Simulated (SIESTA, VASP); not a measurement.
Given: the input of a run of SIESTA 5.4.2 on SiO2. The cell comes from a database or a generator and needn't be the stable form of this composition.

File SiO2.fdf:

```
SystemName                      SiO2
SystemLabel                     SiO2
NumberOfSpecies                 2
NumberOfAtoms                   9
%block ChemicalSpeciesLabel
  1  14 Si
  2   8 O
%endblock ChemicalSpeciesLabel

LatticeConstant                 1.0 Ang
%block LatticeVectors
     4.9149661767     0.0000000000     0.0000000000
    -2.4574830884     4.2564855678     0.0000000000
     0.0000000000     0.0000000000     5.4313011400
%endblock LatticeVectors
AtomicCoordinatesFormat         Fractional
%block AtomicCoordinatesAndAtomicSpecies
     0.4689114100     0.0000000000     0.3333333333  1  Si
     0.0000000000     0.4689114100     0.6666666667  1  Si
     0.5310885900     0.5310885900     0.0000000000  1  Si
     0.8558288200     0.5866057100     0.8817756867  2  O
     0.7307768900     0.1441711800     0.5484423533  2  O
     0.4133942900     0.2692231100     0.2151090200  2  O
     0.1441711800     0.7307768900     0.4515576467  2  O
     0.5866057100     0.8558288200     0.1182243133  2  O
     0.2692231100     0.4133942900     0.7848909800  2  O
%endblock AtomicCoordinatesAndAtomicSpecies

%block kgrid.MonkhorstPack
    6   0   0  0.0
    0   6   0  0.0
    0   0   5  0.0
%endblock kgrid.MonkhorstPack
XC.Functional                   GGA
XC.Authors                      PBE
PAO.BasisSize                   DZP
PAO.EnergyShift                 0.003 Ry
Mesh.Cutoff                     800 Ry
OccupationFunction              FD
ElectronicTemperature           0.05 eV
MaxSCFIterations                120
SCF.MustConverge                false
SCF.Mixer.Method                Pulay
SCF.Mixer.Weight                0.25
SCF.Mixer.History               8
SCF.DM.Tolerance                5.0e-05
SCF.H.Tolerance                 1.0e-03 eV
WriteForces                     true
Charge.Mulliken                 end
Charge.Hirshfeld                end
Charge.Voronoi                  end
SaveRho                         true
SaveElectrostaticPotential      true
```

Potentials or basis: PseudoDojo 0.4 standard (PBE files), converted to PSML, two zetas on semicore shells, DZP (energy shift 0.003 Ry).

Run with:

```bash
$ siesta < SiO2.fdf > SiO2.out 2>&1
```

Question: Set up the same calculation for VASP 6.6.1. Potentials or basis there: PBE PAW files O, Si, 520 eV.

Answer: As run (cutoffs and basis follow the program's own potentials, and thresholds, step limits or extra output files can differ):

The input INCAR:

```
SYSTEM = SiO2
ALGO = Normal
EDIFF = 1E-7
ENCUT = 520
GGA = PE
ISIF = 2
ISMEAR = -1
LASPH = .True.
LCHARG = .True.
LELF = .True.
LREAL = .False.
LVHAR = .True.
LWAVE = .False.
NBANDS = 34
NELM = 80
PREC = Accurate
SIGMA = 0.05
```

KPOINTS

```
k-points
0
Gamma
  6 6 5
  0 0 0
```

The input POSCAR:

```
SiO2
1.0
    4.9149661767      0.0000000000      0.0000000000
   -2.4574830884      4.2564855678      0.0000000000
    0.0000000000      0.0000000000      5.4313011400
Si O
3 6
Direct
    0.4689114100      0.0000000000      0.3333333333
    0.0000000000      0.4689114100      0.6666666667
    0.5310885900      0.5310885900      0.0000000000
    0.8558288200      0.5866057100      0.8817756867
    0.7307768900      0.1441711800      0.5484423533
    0.4133942900      0.2692231100      0.2151090200
    0.1441711800      0.7307768900      0.4515576467
    0.5866057100      0.8558288200      0.1182243133
    0.2692231100      0.4133942900      0.7848909800
```

Potentials or basis: VASP PAW PBE potentials, release 64 (Si, O).

The run is started by

```console
$ cat potpaw_PBE.64/Si/POTCAR potpaw_PBE.64/O/POTCAR > POTCAR
$ mpirun -np 1 vasp_std > vasp.out
```

Both were run:

|  | SIESTA | VASP |
| --- | --- | --- |
| Pressure | 7.7 GPa | 5.7 GPa |

Pressure is positive in compression.

Wall times: PBE single point in SIESTA, 1.9 min on one thread of Arm Neoverse V2. Each time covers all that its run computed. The hosts were shared, so the times are rough.
